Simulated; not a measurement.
# Al2Se3: the band gap up the ladder of functionals

The task here is to estimate one member of a computed series from the others.

Program: an electronic-structure code. PAW datasets, plane waves. (Simulation; spin polarisation is off.)

**Starting point**

The cell was relaxed beforehand with r2SCAN.

It is monoclinic, Cc (No. 9); conventional cell a = 11.819 Å, b = 6.779 Å, c = 7.391 Å, β = 121.1°, 25.36 Å³ an atom. Al has 4 Se at 2.31–2.44 Å; Al has 4 Se at 2.32–2.45 Å; Se has 2 Al at 2.31–2.32 Å; Se has 3 Al at 2.43–2.45 Å; Se has 3 Al at 2.43–2.44 Å.

The structure in full:

```xyz
10
Lattice="5.9097 -3.3895 0.0002 5.9097 3.3895 0.0002 -3.8137 0.0000 6.3308" Properties=species:S:1:pos:R:3 pbc="T T T"
Al    2.0965   -0.6546    5.5119
Al    4.0034    0.6546    2.3465
Al    6.0824   -0.4451    5.5886
Al    7.9893    0.4451    2.4231
Se    5.8821   -2.7863    0.0770
Se    3.9753    2.7863    3.2425
Se    0.1216    0.5841    6.2451
Se    2.0285   -0.5841    3.0797
Se    4.0205    0.6029    6.3191
Se    5.9273   -0.6029    3.1537
```

The first run:

File input.yaml:

```yaml
crystal:
  lattice:
    - [5.9096895793, -3.3894957796, 0.0001869798]
    - [5.9096895793, 3.3894957796, 0.0001869798]
    - [-3.8136890761, 0.0, 6.3308388061]
  atoms:
    - { symbol: Al, position: [0.5548676402, 0.3617304331, 0.8706173321] }
    - { symbol: Al, position: [0.3617304331, 0.5548676402, 0.3706173321] }
    - { symbol: Al, position: [0.8650950749, 0.7337665943, 0.8827043466] }
    - { symbol: Al, position: [0.7337665943, 0.8650950749, 0.3827043466] }
    - { symbol: Se, position: [0.9126039146, 0.0905620086, 0.0121406704] }
    - { symbol: Se, position: [0.0905620086, 0.9126039146, 0.5121406704] }
    - { symbol: Se, position: [0.2424090477, 0.4147426487, 0.9864339527] }
    - { symbol: Se, position: [0.4147426487, 0.2424090477, 0.4864339527] }
    - { symbol: Se, position: [0.5732786444, 0.7511460033, 0.9981047084] }
    - { symbol: Se, position: [0.7511460033, 0.5732786444, 0.4981047084] }
kpoints:
  mp_grid: { grid: [4, 4, 4] }
  band_path:
    path:
      - [[0.0, 0.0, 0.0], [-0.3620787467158, 0.3620787467158, 4.366453712929e-17]]
      - [[-0.6379212532842, -0.3620787467158, -5.713333115635e-17], [-0.5, -0.5, -5.713333115635e-17], [0.0, 0.0, 0.0], [-0.5, -0.5, 0.5], [-0.7304036201098, -0.2695963798902, 0.5]]
      - [[-0.2695963798902, 0.2695963798902, 0.5], [5.67439972528e-22, 7.88076688433e-22, 0.5], [0.0, 0.0, 0.0]]
      - [[-0.5, -6.60272383398e-17, 0.5], [0.0, 0.0, 0.0], [-0.5, -2.785429543739e-17, -6.005836303706e-19]]
    npoints: 10
hamiltonian:
  xc: pbe
scf:
  occupations: { method: fermi_dirac, width: 0.02 }
  n_extra_bands: 6
output:
  forces: true
  stress: true
  eigenvalues: true
  write_density: true
  write_potential: true
  elf: true
  volumetric_format: npy
```

Started as:

```bash
$ dft run input.yaml --threads 2 --pin off --max-ram 29491MiB --backend cpu --events-out ev --progress --plain --runs-dir out
```

Among the steps run: PBE band path; r2SCAN; HSE06; PBE+SOC at the same geometry; Single point with PBE0; LDA; Single point with DDH-PBE0; Single point with LC-ωPBE.

One table of the session follows, with a row left open; its other results are not shown here.

| level | gap (eV) |
| --- | --- |
| PBE | 1.93 |
| r2SCAN | 2.52 |
| HSE06 | 2.90 |
| PBE+SOC | 1.92 |
| PBE0 | 3.58 |
| LDA | 1.71 |
| DDH-PBE0 | ? |
| LC-ωPBE | 7.74 |

Q: Estimate the row for DDH-PBE0 from the others.

As computed: gap (eV): 3.03. In the column «gap (eV)» it lies between HSE06 (2.90) and PBE0 (3.58).

Meshes: PBE 4×4×4, r2SCAN 4×4×4, HSE06 4×4×2, PBE+SOC 4×4×4, PBE0 4×4×2, LDA 4×4×4, DDH-PBE0 4×4×2, LC-ωPBE 4×4×2.

In words: LDA gives the least gap, 1.71 eV, and LC-ωPBE the largest, 7.74 eV. PBE reaches 67 % of the HSE06 value, and r2SCAN 87 %. PBE0 lies 0.68 eV above HSE06, which differs from it by screening the long-range exchange.

Limits of these values: Warnings in the runs' records: stress scf threshold loose, stress exchange threshold loose.

Run times: 8 timed runs behind this (inputs of 10 atoms) took 16 s to 3.6 min of wall time each (median 64 s), on 2 threads of AMD EPYC 7R13 (Zen 3), plus one NVIDIA H100 GPU for 5 of the runs. Of these: LDA single point, 16 s on 2 threads; r2SCAN single point, 32 s on 2 threads; PBE band structure, 40 s on 2 threads; HSE06 single point, 89 s on one NVIDIA H100 GPU, with 2 threads; LC-wPBE single point, 91 s on one NVIDIA H100 GPU, with 2 threads; PBE0 single point, 1.9 min on one NVIDIA H100 GPU, with 2 threads. The times give a sense of scale, and aren't a controlled comparison. The hosts were shared with other jobs. The program was a development build.
